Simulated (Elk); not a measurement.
# Momentum density of AlIr (Pm-3m)

```xyz
2
Lattice="2.9946 0.0000 0.0000 0.0000 2.9946 0.0000 0.0000 0.0000 2.9946" Properties=species:S:1:pos:R:3 pbc="T T T"
Al    0.0000    0.0000    0.0000
Ir    1.4973    1.4973    1.4973
```

Unless marked otherwise, the numbers come from PBEsol, all-electron APW+lo in Elk 11.2.3 with local patches, scalar-relativistic. k mesh 10×10×10, Fermi-Dirac smearing of 0.054 eV, RKmax 7.5. Cell and positions are as listed in the database, not relaxed. This phase needn't be the one found at ambient conditions.

The momentum density of the 38 electrons in bands (cores left out) is summed up to 8 bohr⁻¹ and integrated over planes: J(p) = ∬ ρ(p) d²p⊥, in electrons a cell per bohr⁻¹, impulse approximation, no correlation correction.

(1) What are the directional profiles (Cartesian directions)?

(2) How many electrons have |p| along the first direction under 4 bohr⁻¹?

## Answers

(1) 

| p (bohr⁻¹) | J[100] | J[110] | J[111] |
| --- | --- | --- | --- |
| 0.00 | 8.400 | 8.726 | 9.011 |
| 0.25 | 8.445 | 8.527 | 8.539 |
| 0.50 | 7.858 | 7.847 | 7.705 |
| 0.75 | 6.630 | 6.659 | 6.634 |
| 1.00 | 5.655 | 5.409 | 5.395 |
| 1.25 | 4.546 | 4.461 | 4.445 |
| 1.50 | 3.597 | 3.571 | 3.579 |
| 1.75 | 2.738 | 2.864 | 2.918 |
| 2.00 | 2.355 | 2.410 | 2.364 |
| 2.25 | 2.032 | 1.973 | 1.946 |
| 2.50 | 1.692 | 1.650 | 1.669 |
| 2.75 | 1.407 | 1.427 | 1.438 |
| 3.00 | 1.214 | 1.237 | 1.249 |
| 3.25 | 1.096 | 1.096 | 1.096 |
| 3.50 | 0.993 | 0.990 | 0.985 |
| 3.75 | 0.903 | 0.900 | 0.901 |
| 4.00 | 0.821 | 0.822 | 0.821 |

(2) Twice the area under J[100] is 27.89 (the cutoff trims the planes, and the coarse grid in p adds an error of a per cent or so) of 38; the rest lies at higher momentum, in the tails that orthogonality to the cores and any tightly bound shells give, or beyond the cutoff.

Limits of these numbers: no spin-orbit coupling on heavy atoms; this read-out of Elk was held against a second program or published values on a few crystals only; momentum cutoff trims the tails of tight shells; anisotropy of a metal carries mesh noise.

The Elk run behind this (2 atoms in its input, one SCF iteration) needed 72 s of wall time on one thread of Intel Xeon Platinum 8488C (Sapphire Rapids). Launch command: `OMP_NUM_THREADS=1 elk`. The host was shared with other jobs, which can slow a run.
